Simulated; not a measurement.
## BaHCl in 4 trial structures

BaHCl was placed in 4 structures, taken from a database of computed structures, borrowed from other compounds or built from prototypes, and relaxed with PBEsol and then r2SCAN+rVV10, symmetry kept. Energies are static, from a final single point; gaps are the least over its mesh and special points. Computed values for non-magnetic cells; some structures come from databases, others from prototypes and may be hypothetical.

```csv
start,ends in,volume (Å³/atom),"energy, r2SCAN+rVV10 (meV/atom)","gap, r2SCAN+rVV10 (eV)",shaken (PBEsol)
AlClO type (No. 59),P4/nmm,26.70,148,3.34,returns (6 atoms)
YOF type (No. 166),R-3m,27.27,150,3.52,returns (6 atoms)
CrClO type (No. 59),P4/nmm,26.70,148,3.34,returns (6 atoms)
database cell P4/nmm (6 atoms),P4/nmm,22.84,0,3.65,returns (6 atoms)
```
Energies count from the lowest cell; the last column tells what a randomly displaced small cell does when relaxed without symmetry, which tests only the distortions that fit it.

Of the symmetric cells the lowest is the one started from database cell P4/nmm (6 atoms), which ends in P4/nmm (No. 129), 148 meV an atom below the next (AlClO type (No. 59)). Other structures, not tried here, could lie lower.

The start from CrClO type (No. 59) relaxes into the same structure as AlClO type (No. 59).

The cells in order of energy (the first three):
- database cell P4/nmm (6 atoms): P4/nmm, 22.84 Å³ an atom. Ba has 4 H at 2.65 Å and 5 Cl at 3.20–3.25 Å; H has 4 Ba at 2.65 Å and 4 Cl at 3.30 Å; Cl has 5 Ba at 3.20–3.25 Å and 4 H at 3.30 Å.
- AlClO type (No. 59): P4/nmm, 26.70 Å³ an atom. Around Ba lie 4 H at 2.83–2.84 Å and 4 Cl at 3.11 Å; around H lie 4 Ba at 2.83–2.84 Å; around Cl lie 4 Ba at 3.11 Å.
- YOF type (No. 166): R-3m, 27.27 Å³ an atom. Around Ba lie 4 H at 2.65–2.93 Å and 4 Cl at 3.04–3.32 Å; around H lie 4 Ba at 2.65–2.93 Å; around Cl lie 4 Ba at 3.04–3.32 Å.

The lowest symmetric cell:
```yaml
crystal:
  lattice:
    - [4.37377, 0.00000, 0.00000]
    - [0.00000, 4.37377, 0.00000]
    - [0.00000, 0.00000, 7.16407]
  atoms:
    - { symbol: Ba, position: [0.00000, 0.50000, 0.79209] }
    - { symbol: Ba, position: [0.50000, 0.00000, 0.20791] }
    - { symbol: H, position: [0.50000, 0.50000, 0.00000] }
    - { symbol: H, position: [0.00000, 0.00000, 0.00000] }
    - { symbol: Cl, position: [0.50000, 0.00000, 0.65429] }
    - { symbol: Cl, position: [0.00000, 0.50000, 0.34571] }
```

The runs are scalar-relativistic, without spin-orbit coupling.

Wall times with 6 atoms in the input: r2SCAN+rVV10 single point (4 runs), 13 to 46 s each; PBEsol relaxation (8 runs), 22 to 92 s each; r2SCAN+rVV10 relaxation (4 runs), 55 s to 2.4 min each. They ran on 2 threads of Arm Neoverse N1 or Arm Neoverse V2. Launch command: `dft run input.yaml --threads 2 --pin off --max-ram 2211MiB --backend cpu --events-out ev --progress --plain --runs-dir out`. Each time covers all that its run computed. The hosts were shared with other jobs. The program was a development build.
